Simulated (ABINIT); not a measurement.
The system is TiP.

```
CELL_PARAMETERS angstrom
4.23391 0.00000 0.00000
-2.11696 3.66667 0.00000
0.00000 0.00000 4.87092
ATOMIC_POSITIONS crystal
Ti 0.33333 0.66667 0.25000
Ti 0.66667 0.33333 0.75000
P 0.66667 0.33333 0.25000
P 0.33333 0.66667 0.75000
```

The cell comes from a database or a generator and needn't be the stable form of this composition.

```yaml
Program: ABINIT 10.8.3 (patched build)
Task: relaxation of cell and atoms
Functional: PBEsol
Potentials_or_basis: PseudoDojo NC SR PBEsol v0.4.1 standard
Cutoff: 1143 eV
k_mesh: 5 × 5 × 4
Occupations: fermi-dirac, width 0.05 eV
Spin: no spin polarisation
```

At the start: pressure -3.5 GPa; volume 18.90 Å³/atom.

Question: How do energy, volume and symmetry change on relaxing?

Answer: Over 7 steps the energy falls by 7.0 meV/atom and the volume is 18.28 Å³/atom (-3.3 %); space group P6_3/mmc (No. 194, to 0.05 Å).

Step by step:
```csv
step,energy change (eV),largest force (eV/Å),pressure (GPa),volume (Å³)
1,0.0000,0.0000,-3.50,75.62
2,-0.0149,0.0000,-2.42,74.81
3,-0.0278,0.0000,0.09,73.08
4,-0.0279,0.0000,0.00,73.14
5,-0.0279,0.0000,-0.04,73.16
6,-0.0279,0.0000,-0.02,73.14
7,-0.0279,0.0000,0.00,73.13
```

Final structure:
```cif
data_structure
_symmetry_space_group_name_H-M 'P 1'
_symmetry_Int_Tables_number 1
_cell_length_a 4.1853
_cell_length_b 4.1853
_cell_length_c 4.8205
_cell_angle_alpha 90.000
_cell_angle_beta 90.000
_cell_angle_gamma 120.000
_cell_volume 73.13
loop_
_atom_site_label
_atom_site_type_symbol
_atom_site_fract_x
_atom_site_fract_y
_atom_site_fract_z
_atom_site_occupancy
Ti1 Ti 0.33333 0.66667 0.25000 1
Ti2 Ti 0.66667 0.33333 0.75000 1
P1 P 0.66667 0.33333 0.25000 1
P2 P 0.33333 0.66667 0.75000 1
```

Run time: the PBEsol cell relaxation behind this (4 atoms in its input) took 6.4 min (wall time) on 4 MPI ranks of Arm Neoverse V1. Launch command: `mpirun --bind-to none -np 4 abinit run.abi > log 2>&1`. The host was shared, so the time is rough.
